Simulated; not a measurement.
Crystal: Ge2Mo.

```
CELL_PARAMETERS angstrom
-1.66010 1.66010 4.09319
1.66010 -1.66010 4.09319
1.66010 1.66010 -4.09319
ATOMIC_POSITIONS crystal
Mo 0.00000 0.00000 0.00000
Ge 0.33833 0.33833 0.00000
Ge 0.66167 0.66167 0.00000
```

The cell comes from a database or a generator and needn't be the stable form of this composition.

Base run:

| Item | Value |
| --- | --- |
| Program | unnamed code |
| Functional | BLYP |
| Potentials or basis | built-in PAW |
| Cutoff | 420 eV (not typed: the program's choice for these potentials) |
| k mesh | 11 × 11 × 11 |
| Occupations | fermi-dirac, width 0.05 eV |
| Spin | no spin polarisation |

Its results: band gap on the k mesh none (metal or under the smearing width); pressure 13.4 GPa; largest force 0.030 eV/Å.

The run is repeated on the same cell with these changes: functional from BLYP to revPBE. What comes out?

Band gap on the k mesh none (metal or under the smearing width); pressure 6.0 GPa; largest force 0.129 eV/Å.

Caveats: the PAW data sets come from PBE, with cores solved anew for the run's functional, which leaves a small shift of forces and pressure.

Wall-clock times with 3 atoms in the input: BLYP band structure, 11 s; revPBE band structure, 12 s. They ran on 2 threads of Arm Neoverse N1. Each time covers all that its run computed. The hosts were shared with other jobs. The program was a development build.
